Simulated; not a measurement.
# Sr3V2O8: field gradients at two levels of theory

Cell: a computed structure from the Materials Project (it need not be an observed phase).

```cif
data_Sr3V2O8
_symmetry_space_group_name_H-M 'R-3m:H'
_symmetry_Int_Tables_number 166
_cell_length_a 5.6195
_cell_length_b 5.6195
_cell_length_c 20.1660
_cell_angle_alpha 90.000
_cell_angle_beta 90.000
_cell_angle_gamma 120.000
loop_
_atom_site_label
_atom_site_type_symbol
_atom_site_symmetry_multiplicity
_atom_site_Wyckoff_symbol
_atom_site_fract_x
_atom_site_fract_y
_atom_site_fract_z
Sr1 Sr 6 c 0.0000 0.0000 0.7982
Sr3 Sr 3 a 0.0000 0.0000 0.0000
V V 6 c 0.0000 0.0000 0.5939
O6 O 18 h 0.1664 0.8336 0.5651
O11 O 6 c 0.0000 0.0000 0.3216
```

One atom of each set is listed; the run and its k-mesh use a cell of 13 atoms with edges of 7.46, 7.46, 7.46 Å.

First run. The numbers come from a DFT calculation (PBE, plane waves and PAW, scalar-relativistic, 420 eV cutoff, Γ-centred 5×5×5 k-points, Fermi–Dirac smearing 0.02 eV).

| site | V_zz (10²¹ V/m²) | η |
| --- | --- | --- |
| Sr1 | -9.77 | 0.00 |
| Sr3 | -11.77 | 0.00 |
| V | -0.82 | 0.00 |
| O6 | -1.80 | 0.17 |
| O11 | 0.76 | 0.00 |

Second run. The same atoms and settings, except that the functional is r2SCAN and the cutoff is 500 eV.

**Question.** Given the first result, estimate the second.

**Answer.** 

```csv
site,V_zz,η,change of V_zz
Sr1,-10.10,0.00,-0.33
Sr3,-12.16,0.00,-0.39
V,-0.81,0.00,+0.01
O6,-1.95,0.34,-0.15
O11,0.90,0.00,+0.14
```

The largest change of V_zz is on Sr3, from -11.77 to -12.16. In per cent, |V_zz| changes by +3 on Sr, 0 on V, +8 to +19 on O (all sites that start above 0.5). Where |V_zz| stays above 0.1, η moves most on O6, from 0.17 to 0.34.

Without spin–orbit coupling (the program notes it for Sr) the gradients can shift by some per cent, and by up to a factor of two, as the program warns.
For the second run: The largest force is 0.4 eV/Å, so the atoms aren't at the calculated equilibrium and relaxing them would move these values.

Cost: of two timed runs behind this (inputs of 13 atoms), the shorter needed 18 s of wall time and the longer 48 s, on one thread of Arm Neoverse V2. Launch command: `dft run input.yaml --threads 1 --pin off --max-ram 2560MiB --backend cpu --events-out ev --progress --plain --runs-dir out`. The hosts were shared with other jobs. The program was a development build.
